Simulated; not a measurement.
# La2C3: further runs on the relaxed cell

One table from this session's results is given with a row withheld; the runs are named, their logs left out.

Program: an electronic-structure code. Level of theory: DFT PBE, scalar-relativistic, plane waves, PAW. These are calculated values, not measurements.

## The starting structure

It takes space group I-43d (No. 220, cubic). Conventional cell: a = 8.822 Å, b = 8.822 Å, c = 8.822 Å, α = 90.00°, β = 90.00°, γ = 90.00°. Around La (site symmetry 3) lie 9 C at 2.71 to 3.01 Å. C (site symmetry 2) has 1 C at 1.33 Å as nearest neighbours.

Coordinates:

```cif
data_structure
_symmetry_space_group_name_H-M 'P 1'
_symmetry_Int_Tables_number 1
_cell_length_a 7.6399
_cell_length_b 7.6399
_cell_length_c 7.6399
_cell_angle_alpha 109.471
_cell_angle_beta 109.471
_cell_angle_gamma 109.471
_cell_volume 343.28
loop_
_atom_site_label
_atom_site_type_symbol
_atom_site_fract_x
_atom_site_fract_y
_atom_site_fract_z
_atom_site_occupancy
La1 La 0.10478 0.10478 0.10478 1
La2 La 0.89522 0.50000 0.00000 1
La3 La 0.50000 0.00000 0.39522 1
La4 La 0.00000 0.89522 0.50000 1
La5 La 0.39522 0.50000 0.00000 1
La6 La 0.60478 0.60478 0.60478 1
La7 La 0.00000 0.39522 0.50000 1
La8 La 0.50000 0.00000 0.89522 1
C1 C 0.25000 0.54978 0.29978 1
C2 C 0.45022 0.25000 0.70022 1
C3 C 0.75000 0.95022 0.20022 1
C4 C 0.04978 0.75000 0.79978 1
C5 C 0.29978 0.25000 0.54978 1
C6 C 0.70022 0.45022 0.25000 1
C7 C 0.20022 0.75000 0.95022 1
C8 C 0.79978 0.04978 0.75000 1
C9 C 0.75000 0.79978 0.04978 1
C10 C 0.54978 0.29978 0.25000 1
C11 C 0.25000 0.70022 0.45022 1
C12 C 0.95022 0.20022 0.75000 1
```

This cell was relaxed beforehand with the same method: volume 17.16 Å³/atom, gap on the mesh none (metal).

The first run:

File input.yaml:

```yaml
crystal:
  lattice:
    - [-4.3663573681, 4.3663573681, 4.3663573681]
    - [4.3663573681, -4.3663573681, 4.3663573681]
    - [4.3663573681, 4.3663573681, -4.3663573681]
  atoms:
    - { symbol: La, position: [0.1047828329, 0.1047828329, 0.1047828329] }
    - { symbol: La, position: [0.8952171671, 0.5, 0.0] }
    - { symbol: La, position: [0.5, 0.0, 0.3952171671] }
    - { symbol: La, position: [0.0, 0.8952171671, 0.5] }
    - { symbol: La, position: [0.3952171671, 0.5, 0.0] }
    - { symbol: La, position: [0.6047828329, 0.6047828329, 0.6047828329] }
    - { symbol: La, position: [0.0, 0.3952171671, 0.5] }
    - { symbol: La, position: [0.5, 0.0, 0.8952171671] }
    - { symbol: C, position: [0.25, 0.5497752413, 0.2997752413] }
    - { symbol: C, position: [0.4502247587, 0.25, 0.7002247587] }
    - { symbol: C, position: [0.75, 0.9502247587, 0.2002247587] }
    - { symbol: C, position: [0.0497752413, 0.75, 0.7997752413] }
    - { symbol: C, position: [0.2997752413, 0.25, 0.5497752413] }
    - { symbol: C, position: [0.7002247587, 0.4502247587, 0.25] }
    - { symbol: C, position: [0.2002247587, 0.75, 0.9502247587] }
    - { symbol: C, position: [0.7997752413, 0.0497752413, 0.75] }
    - { symbol: C, position: [0.75, 0.7997752413, 0.0497752413] }
    - { symbol: C, position: [0.5497752413, 0.2997752413, 0.25] }
    - { symbol: C, position: [0.25, 0.7002247587, 0.4502247587] }
    - { symbol: C, position: [0.9502247587, 0.2002247587, 0.75] }
basis:
  ecutwfc: 420
kpoints:
  mp_grid: { grid: [6, 6, 6] }
hamiltonian:
  xc: pbe
scf:
  occupations: { method: gaussian, width: 0.1 }
output:
  forces: true
  stress: true
  eigenvalues: true
relax:
  adjacent_minimum: "off"
  f_tol: 0.01
  max_steps: 30
```

Command:

```sh
$ dft run input.yaml --threads 4 --pin off --max-ram 10240MiB --backend cpu --events-out ev --progress --plain --runs-dir out
```

Among the steps run: The cell scaled to 0.97 of its volume; Point at V/V0 = 1.03; The cell scaled to 0.94 of its volume; Point at V/V0 = 1.06; Point at V/V0 = 0.91; Point at V/V0 = 1.10; Volume × 0.88.

One of the session's tables, all rows but one given; the rest of the session is left out.

It belongs to the step «Equation of state». 

```
volume (Å³/atom)  energy above the lowest point (meV/atom)  pressure (GPa)
          15.104                                      87.4           15.12
          15.619                                         ?               ?
          16.134                                      19.6            6.38
          16.649                                       4.7            2.94
          17.164                                       0.0            0.00
          17.679                                       4.0           -2.50
          18.194                                      15.5           -4.62
          18.880                                      40.4           -6.94
```

Estimate the missing values for volume (Å³/atom) = 15.619.

Worked estimate for «energy above the lowest point (meV/atom)». A straight line through the neighbours (15.104, 87.4) and (16.134, 19.6) gives 87.4 + (19.6 − 87.4) × (15.619 − 15.104) / (16.134 − 15.104) = 53.5; a parabola fitted to 3 rows on both sides gives 47.2.

The run gave: energy above the lowest point (meV/atom): 46.5; pressure (GPa): 10.41. In «energy above the lowest point (meV/atom)» the line misses by +7.0 and the parabola by +0.7.

Caveats from the session: Warnings in the runs' records: stress scf threshold loose.

Wall-clock times with 20 atoms in the input, where recorded: PBE relaxation (7 runs), 63 s to 1.9 min each; PBE cell relaxation, 2.4 min. They ran on 4 threads of Arm Neoverse V1. This isn't a like-for-like benchmark. The hosts were shared with other jobs. The program was a development build.
